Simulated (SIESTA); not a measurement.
# InP under changes of volume

One of the cells (25.728 Å³/atom); the others are scaled copies at fixed shape and fractional positions:

```xyz
4
Lattice="4.1681 0.0000 0.0000 -2.0841 3.6097 0.0000 0.0000 0.0000 6.8400" Properties=species:S:1:pos:R:3 pbc="T T T"
In    0.0000    2.4065    0.0013
In    2.0841    1.2032    3.4213
P     0.0000    2.4065    2.5637
P     2.0841    1.2032    5.9837
```

Measurements of this composition are mostly on another form, of space group No. 216.

```yaml
Program: SIESTA 5.4.2
Functional: PBE
Potentials_or_basis: SG15 1.2 (PBE files) or PseudoDojo by element
Basis: DZP (energy shift 0.002 Ry; radii capped at 9.5 bohr)
Grid_cutoff: 500 Ry
Energy_shift: 0.002 Ry
k_mesh: 7 × 7 × 4
Occupations: fermi-dirac, width 0.05 eV
Spin: no spin polarisation
```

| volume (Å³/atom) | energy over the lowest point (meV/atom) | pressure (GPa) | gap on the mesh (eV) | largest force (eV/Å) |
| --- | --- | --- | --- | --- |
| 24.184 | ? | ? | ? | ? |
| 24.699 | 28.62 | 5.3 | 0.85 | 0.024 |
| 25.213 | 14.43 | 3.6 | 0.72 | 0.021 |
| 25.728 | 5.32 | 2.1 | 0.59 | 0.013 |
| 26.242 | 0.75 | 0.8 | 0.47 | 0.005 |
| 26.757 | 0.00 | -0.3 | 0.35 | 0.003 |
| 27.272 | 2.72 | -1.4 | 0.23 | 0.000 |

**Question.** What does the run at 24.184 Å³/atom give?

**Answer.** Energy over the lowest point 48.39 meV/atom; pressure 7.1 GPa; gap on the mesh 0.98 eV; largest force 0.030 eV/Å.

Worked out: A Birch-Murnaghan fit of order 3 (a polynomial in V^(-2/3)) to the other rows has its minimum at 26.60 Å³/atom with B0 = V·E''(V) = 57 GPa and B' = 6.1 at fixed shape and positions, which overstates the stiffness. It gives 48.71 meV/atom at 24.184 Å³/atom, against the run's 48.39, and -dE/dV = 7.2 GPa, against 7.1. A straight line through the other rows of the gap, of slope -6.24 eV per unit of ln V (its deformation potential), extrapolates to 0.98 eV, against the run's 0.98.

Energies are extrapolated to zero smearing.

Caveats: semicore shells carry a single zeta, which can move pressures by several GPa and volumes by a few percent; spin-orbit coupling is left out, which moves the levels of the heavy elements; the basis of atomic orbitals isn't converged, which shifts pressures, moduli and gaps; an odd mesh through Γ misses points on the zone boundary, where band edges often lie (some runs).

Time and hardware: 7 timed runs behind this (PBE single point; inputs of 4 atoms) needed 46 to 54 s of wall time each (median 51 s), on one thread of Arm Neoverse V2. Launch command of the longest: `siesta InP.fdf > InP.out 2>&1`. The hosts were shared, so the times are rough.
